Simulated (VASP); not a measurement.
GaP, 4 atoms in the cell. The typed cell holds 4 atoms: a = 3.854 Å, b = 3.854 Å, c = 6.675 Å, α = 73.22°, β = 73.22°, γ = 60.00°. 

```yaml
Program: VASP 6.6.1
Task: band structure
Functional: PW91
Potentials_or_basis: VASP PAW PBE potentials, release 64 (Ga_d, P)
Cutoff: 520 eV
k_mesh: 8 × 8 × 4
Occupations: fermi-dirac, width 0.02 eV
Spin: no spin polarisation
Further_INCAR_settings: PREC = Normal; ALGO = Normal; EDIFF = 1.00e-07; NBANDS = 26; ISYM = 0
```

Potentials or basis: VASP PAW PBE potentials, release 64 (Ga_d, P).

Command:

```console
$ python run.py
```

Hardware: 1 thread of Intel(R) Xeon(R) 6975P-C (Granite Rapids) (shared host).

Estimate the wall time of this run.

Wall time 74 s on 1 thread of Intel(R) Xeon(R) 6975P-C (Granite Rapids), on a shared host, peak memory 0.19 GiB. Counts: scf iterations 9, k points 40.
